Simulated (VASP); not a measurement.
Input of a VASP 6.6.1 run:

INCAR

```
PREC     = Accurate       # precision mode
ENCUT    = 520            # plane-wave cutoff, eV
EDIFF    = 1E-6           # SCF threshold, eV
ISMEAR   = 0              # smearing method
SIGMA    = 0.05           # smearing width, eV
LREAL    = False          # projectors in reciprocal space
LASPH    = True           # aspherical terms in the spheres
NELM     = 150            # most SCF steps
ALGO     = Fast           # electronic algorithm
ISIF     = 2              # what is computed and relaxed
LWAVE    = False          # write WAVECAR
LCHARG   = False          # write CHGCAR
ISPIN    = 2              # spin polarisation
MAGMOM   = 5.1 0.02 0.02  # initial moments
LORBIT   = 11             # projections on sites
NUPDOWN  = 5.0            # fixed moment
LMAXMIX  = 4              # l up to which the mixer works
LDAU     = True           # DFT+U
LDAUTYPE = 2            
LDAUL    = 2 -1           # shell
LDAUU    = 8 0            # U, eV
LDAUJ    = 0 0          
LDAUPRINT= 1            
GGA      = PE             # functional
NBANDS   = 24             # bands
```

KPOINTS

```
regular mesh
0
Gamma
  6 6 3
```

File POSCAR:

```
MnBr2
1.0
    3.8200014300      0.0000000000      0.0000000000
   -1.9100007100      3.3082182800      0.0000000000
    0.0000000000      0.0000000000      6.1900002400
Mn Br
1 2
Direct
    0.0000000000      0.0000000000      0.0000000000
    0.3333333333      0.6666666667      0.2500000000
    0.6666666667      0.3333333333      0.7500000000
```

Potentials or basis: VASP PAW PBE potentials, release 64 (Mn_pv, Br).

Launch:

```sh
$ cat potpaw_PBE.64/Mn_pv/POTCAR potpaw_PBE.64/Br/POTCAR > POTCAR
$ mpirun -np 1 vasp_std > vasp.out
```

Question: Estimate the largest force.

Answer: 0.119 eV/Å.

Question: Predict the pressure.

Answer: 3.8 GPa.

Eigenvalues of the final occupation matrices:
| site | spin | trace | eigenvalues |
| --- | --- | --- | --- |
| site 1 d | 1 | 4.79 | 0.95 0.95 0.95 0.97 0.97 |
| site 1 d | 2 | 0.12 | 0.01 0.01 0.01 0.05 0.05 |

Caveat: the cell's inner coordinates are idealised or old, which leaves forces on the atoms; this functional lacks dispersion, which binds the layers, so the pressure and a relaxed spacing across them are unreliable; the total moment is fixed, so each spin has its own Fermi level. The state reached can hang on the start; a lower one may exist.

Timing: the PBE+U single point behind this (3 atoms in its input) took 87 s of wall time on one MPI rank of AMD EPYC 7R43 (Zen 3). The host was shared with other jobs, which can slow a run.
